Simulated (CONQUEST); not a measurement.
## SnTe under changes of volume

One of the cells (31.281 Å³/atom); the others are scaled copies at fixed shape and fractional positions:

```xyz
4
Lattice="4.4560 0.0000 0.0000 0.0000 4.4560 0.0000 0.0000 0.0000 6.3017" Properties=species:S:1:pos:R:3 pbc="T T T"
Te    0.0000    0.0000    3.1509
Te    2.2280    2.2280    0.0000
Sn    0.0000    0.0000    0.0000
Sn    2.2280    2.2280    3.1509
```

```yaml
Program: CONQUEST 1.3
Functional: PBE
Potentials_or_basis: PseudoDojo NC PBE, SZ, grid of 48 × 48 × 60 points
k_mesh: 6 × 6 × 4
Occupations: fermi-dirac, width 0.05 eV
Spin: no spin polarisation
```

```tsv
volume (Å³/atom)	energy over the lowest point (meV/atom)	pressure (GPa)
29.404	168.86	12.6
30.030	123.43	10.7
30.656	83.99	9.4
31.281	?	?
31.907	23.14	6.4
32.532	0.00	5.4
```

Q: What does the run at 31.281 Å³/atom give?

A: Energy over the lowest point 50.44 meV/atom; pressure 7.7 GPa.

Worked out: A Birch-Murnaghan fit of order 3 (a polynomial in V^(-2/3)) to the other rows has no minimum within the range. It gives 50.96 meV/atom at 31.281 Å³/atom, against the run's 50.44, and -dE/dV = 7.8 GPa, against 7.7.

Energies are extrapolated to zero smearing.

Caveats: the atomic basis is small; the basis of atomic orbitals isn't converged, which shifts pressures, moduli and gaps; the run breaks the cell's symmetry a little.

Timing: 6 timed runs behind this (PBE equation of state) took 15 to 17 s of wall time each (median 16 s), on one thread of Intel Xeon Platinum 8488C (Sapphire Rapids). Launch command: `Conquest`. The hosts were shared with other jobs, which can slow a run.
